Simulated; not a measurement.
The cell is COD entry 1523141, as deposited and not checked against the literature; nothing was relaxed. It is an old determination, and later ones may differ.

A run of the program printed the following.

```
Sr, Pb: output.efg is read without spin–orbit coupling, which moves field gradients at and beside such atoms by some per cent and up to a factor of two; PAW files take it under magnetization.noncollinear and magnetization.spin_orbit
Engine: dft
Pseudopotentials: kind: paw
Pseudopotential: Sr, paw, valence charge 10, recommended cutoff 420 eV (normal)
Pseudopotential: Pb, paw, valence charge 14, recommended cutoff 420 eV (normal)
Functional definition: PBE
  parameter kappa = 0.804
  parameter beta = 0.06672455060314922
  exchange = pbe_x(kappa = kappa, mu = beta*pi^2/3)
  correlation = pbe_c(beta = beta)
Crystal: 4 atoms, lattice volume = 123.374 Å³
Basis set: ecut = 420 eV, 2421 PW (Γ), exchange–correlation on 72×72×72 points (8 copies of the dense FFT grid, shifted against one another)
Bands: 32, of which v1, the nominal top of the filled ones, is band 26 counted from 1 (25 counted from 0)
Symmetry: 16 space group operations
Space group: P4/mmm (ITA 123), of the structure as read, at distance tolerance 5.0e-5 Å
k-points: 40 of 343
Non-local potential: Sr, projectors of the file, l = 0: 3, l = 1: 2, l = 2: 2
Non-local potential: Pb, projectors of the file, l = 0: 2, l = 1: 2, l = 2: 2, l = 3: 2
PAW form: soft (Blöchl's): semilocal exchange-correlation on the pseudo side does not see the compensation charge
PAW one-centre angular grid: Sr, 110 points (default); XC on 64 Gauss nodes
PAW one-centre angular grid: Pb, 590 points (default); XC on 64 Gauss nodes
Initial density: superposition of atomic densities (neutral atoms: chi_scale 0, normalization atom), corrected by the library's trained network
Initial wavefunctions: pseudopotential atomic-orbital guess
Functional: x = pbe(κ = 0.804, μ = 0.2195149727645171), c = pbe(β = 0.06672455060314922)
SCF iter   1: F=—  HF=-39264.822402 eV  |F-HF|=—  |Δ(HF+E_count)|=         —  Δρ=1.17e-3  dr2=5.04e-3  ethr=1.77e-3  ⟨swp⟩=10.7  Hψ=7788  notcnv=0  defer=1
preconditioner: auto → Kerker (q_TF=auto, 2.362 Å⁻¹)  [metal: Δε(μ)=0.011 eV  Ē_g=16.008 eV  σ=0.030 eV  W_gap=0.09  n_scr=26 (ndim 8)  ℏωp=23.6 eV  f_vac=0.000  D(μ)=2.74/eV (n_scr^D=18)]
SCF iter   2: F=—  HF=-39264.822987 eV  |F-HF|=—  |Δ(HF+E_count)|=   5.85e-4  Δρ=6.92e-4  dr2=1.44e-3  ethr=9.70e-6  ⟨swp⟩=2.3  Hψ=2483  notcnv=0  defer=24
SCF iter   3: F=—  HF=-39264.822866 eV  |F-HF|=—  |Δ(HF+E_count)|=   1.21e-4  Δρ=2.66e-4  dr2=3.12e-4  ethr=2.77e-6  ⟨swp⟩=2.0  Hψ=1402  notcnv=0  defer=24
SCF iter   4: F=—  HF=-39264.822779 eV  |F-HF|=—  |Δ(HF+E_count)|=   8.66e-5  Δρ=9.85e-5  dr2=3.29e-5  ethr=6.00e-7  ⟨swp⟩=2.0  Hψ=1428  notcnv=0  defer=24
SCF iter   5: F=—  HF=-39264.822781 eV  |F-HF|=—  |Δ(HF+E_count)|=   1.83e-6  Δρ=3.05e-5  dr2=2.02e-6  ethr=6.33e-8  ⟨swp⟩=2.0  Hψ=1722  notcnv=0  defer=26
SCF iter   6: F=—  HF=-39264.822781 eV  |F-HF|=—  |Δ(HF+E_count)|=   1.07e-7  Δρ=7.80e-6  dr2=3.05e-7  ethr=3.89e-9  ⟨swp⟩=2.0  Hψ=1523  notcnv=0  defer=30
SCF iter   7: F=-39264.822781 eV  HF=-39264.822781 eV  |F-HF|=2.77e-8  |Δ(HF+E_count)|=   7.91e-8  Δρ=2.99e-6  dr2=3.79e-8  ethr=1.92e-10  ⟨swp⟩=10.1  Hψ=6447  notcnv=0
SCF 1 converged in 7 iterations: F = -39264.822781 eV  dr2 = 3.79e-8
  greatest PAW one-centre occupation: 0.987 electrons in one spin orbital (limit 2), on the Sr atom at site 0 (counted from 0), in its partial waves of l = 0
NSCF: frozen V_eff on 65 k-points
SCF converged after 7 iterations
Free energy (F): -39264.822781 eV
Harris-Foulkes:  -39264.822781 eV  (|F-HF|=2.77e-8)
Internal energy: -39264.814924 eV  (E = F + TS)
E sigma→0 (E₀):  -39264.818853 eV
Entropy (-TS):   -0.007856 eV (-1.964 meV/atom)
Fermi energy:    10.512384 eV
--- Per-component energies (eV) ---
  E_band       = -201.813126
  E_kinetic    = 1115.683247
  E_local      = -3760.309543  (includes V_loc(G=0)·N_el)
  E_nonlocal   = 1250.195826
  E_hartree    = 1401.761063
  E_xc         = -835.571404
  E_vxc        = -559.861105  (∫ρ·V_xc dr)
  E_paw        = -33914.961135  (= ΣΔE_a)
  E_vpaw       = -1051.039146  (= ΣTr[D̂ρ^β])
  E_aug_tail   = 0.000145  (compensation charges beyond the density's cutoff)
  E_ewald      = -4521.613122
  E_smearing   = -0.007856  (= −TS)
  E_closure    = -0.000000  (closes the sum)
  Σ components = -39264.822781   (vs F -39264.822781, Δ=0.00e0)
--- Forces (eV/Å), atoms counted from 1 ---
  atom   1  Sr    -0.00000000    -0.00000000     0.00000000
  atom   2  Pb     0.00000000     0.00000000     0.00000000
  atom   3  Pb     0.00000000     0.00000000     0.00000000
  atom   4  Pb     0.00000000     0.00000000     0.00000000
  max |Σ_I F_I| component: 1.54e-28 eV/Å
--- Stress (GPa, compression-positive) ---
        1.815953       0.000000       0.000000
        0.000000       1.815953       0.000000
        0.000000       0.000000       1.435244
  P = ⅓ Tr σ = 1.6890 GPa (16.890 kbar)
--- PAW observables at the nuclei: V_zz in 10²¹ V/m², potentials from the cell's mean, atoms counted from 1 ---
  atom   1  Sr V_zz =    +0.292765   η = 0.0000   by run symmetry: allowed
            electrostatic potential = -5512.927972 V   contact ρ = 401069.676426 e/Å³
  atom   2  Pb V_zz =   +28.978368   η = 0.0000   by run symmetry: allowed
            electrostatic potential = -17480.879595 V   contact ρ = 16532342.489957 e/Å³
  atom   3  Pb V_zz =   +26.474872   η = 0.0103   by run symmetry: allowed
            electrostatic potential = -17480.878570 V   contact ρ = 16532345.873556 e/Å³
  atom   4  Pb V_zz =   +26.474872   η = 0.0103   by run symmetry: allowed
            electrostatic potential = -17480.878570 V   contact ρ = 16532345.873556 e/Å³
--- Band table (eV; the first three rows and the last of 40) ---
  k-point 0: bands = ["-25.1007", "-7.1757", "-7.1701", "-7.1701", "-6.5740", "-6.5634", "-6.5634", "-6.5492", "-6.4338", "-6.4270", "-6.3575", "-6.3543", "-6.3543", "-6.3040", "-6.2962", "-6.1951", "-6.1776", "-6.1776", "-6.1684", "-0.4065", "3.6331", "3.7439", "8.0858", "8.1922", "8.1922", "12.4084", "12.4228", "12.4228", "12.7407", "13.1065", "13.2329", "13.6082"]
  k-point 1: bands = ["-25.1005", "-7.1946", "-7.1816", "-7.1816", "-6.5713", "-6.5430", "-6.5430", "-6.5321", "-6.4291", "-6.4163", "-6.3602", "-6.3439", "-6.3439", "-6.3112", "-6.2960", "-6.2042", "-6.1969", "-6.1969", "-6.1684", "-0.2818", "3.2834", "3.7777", "8.2682", "8.2682", "8.3979", "11.3113", "11.8741", "11.8741", "13.0779", "13.3090", "13.6841", "14.3776"]
  k-point 2: bands = ["-25.1002", "-7.2347", "-7.2060", "-7.2060", "-6.5649", "-6.4896", "-6.4882", "-6.4882", "-6.4189", "-6.3877", "-6.3666", "-6.3335", "-6.3212", "-6.3212", "-6.2959", "-6.2497", "-6.2497", "-6.2288", "-6.1684", "0.0755", "2.5121", "3.8579", "8.4579", "8.4579", "9.1049", "10.2950", "11.2162", "11.2162", "12.6641", "13.7276", "13.9617", "14.1780"]
  k-point 39: bands = ["-25.0987", "-7.2150", "-7.2024", "-7.2014", "-6.4859", "-6.4756", "-6.4703", "-6.4545", "-6.4502", "-6.4476", "-6.4341", "-6.3342", "-6.3275", "-6.3272", "-6.3213", "-6.3192", "-6.2099", "-6.2075", "-6.1961", "2.0611", "2.3241", "2.3342", "6.6547", "7.7334", "7.8141", "7.8444", "12.7684", "14.1801", "14.2497", "14.7648", "14.8012", "15.0239"]
--- Löwdin populations: 4 sites ---
  site symbol       q [e]
     0     Sr      8.3387
     1     Pb     14.4405
     2     Pb     14.4204
     3     Pb     14.4204
  spilling = 0.007307 (of n_electrons = 52.000000)
--- Bader charges: 4 sites ---
  site symbol  charge [e]  shift [e]
     0     Sr      1.2096     0.0000
     1     Pb     -0.4161     0.0000
     2     Pb     -0.3968     0.0000
     3     Pb     -0.3968     0.0000
  estimated error of the sums over rays = 2.6e-4 e
```

The cell and starting positions:

```
CELL_PARAMETERS angstrom
4.95500 0.00000 0.00000
0.00000 4.95500 0.00000
0.00000 0.00000 5.02500
ATOMIC_POSITIONS crystal
Sr 0.00000 0.00000 0.00000
Pb 0.50000 0.50000 0.00000
Pb 0.00000 0.50000 0.50000
Pb 0.50000 0.00000 0.50000
```

Parts of the input that the log doesn't repeat:

```yaml
  band_path:
    path:
      - [0.0, 0.0, 0.0]
      - [0.0, 0.5, 0.0]
      - [0.5, 0.5, 0.0]
      - [0.0, 0.0, 0.0]
      - [0.0, 0.0, 0.5]
      - [0.0, 0.5, 0.5]
      - [0.5, 0.5, 0.5]
      - [0.0, 0.0, 0.5]
      - [0.0, 0.5, 0.0]
    npoints: 8
output:
  forces: true
  stress: true
  eigenvalues: true
  efg: { contact_densities: true }
  populations: true
  bader: true
  dos: { projected: true, de: 0.2, e_range: [-14, 8] }
```

Write the input that produced this log.


```yaml
crystal:
  lattice:
    - [4.955, 0.0, 0.0]
    - [0.0, 4.955, 0.0]
    - [0.0, 0.0, 5.025]
  atoms:
    - { symbol: Sr, position: [0.0, 0.0, 0.0] }
    - { symbol: Pb, position: [0.5, 0.5, 0.0] }
    - { symbol: Pb, position: [0.0, 0.5, 0.5] }
    - { symbol: Pb, position: [0.5, 0.0, 0.5] }
kpoints:
  mp_grid: { grid: [7, 7, 7] }
  band_path:
    path:
      - [0.0, 0.0, 0.0]
      - [0.0, 0.5, 0.0]
      - [0.5, 0.5, 0.0]
      - [0.0, 0.0, 0.0]
      - [0.0, 0.0, 0.5]
      - [0.0, 0.5, 0.5]
      - [0.5, 0.5, 0.5]
      - [0.0, 0.0, 0.5]
      - [0.0, 0.5, 0.0]
    npoints: 8
scf:
  occupations: { method: fermi_dirac, width: 0.03 }
hamiltonian:
  xc: pbe
  pseudopotentials: { kind: paw }
output:
  forces: true
  stress: true
  eigenvalues: true
  efg: { contact_densities: true }
  populations: true
  bader: true
  dos: { projected: true, de: 0.2, e_range: [-14, 8] }
```
This is the input that was run; digits and keys that the log doesn't show could differ in an equivalent one.

Timing: the run behind this (4 atoms in its input) took 44 s of wall time on one thread (processor not recorded). The program was a development build.
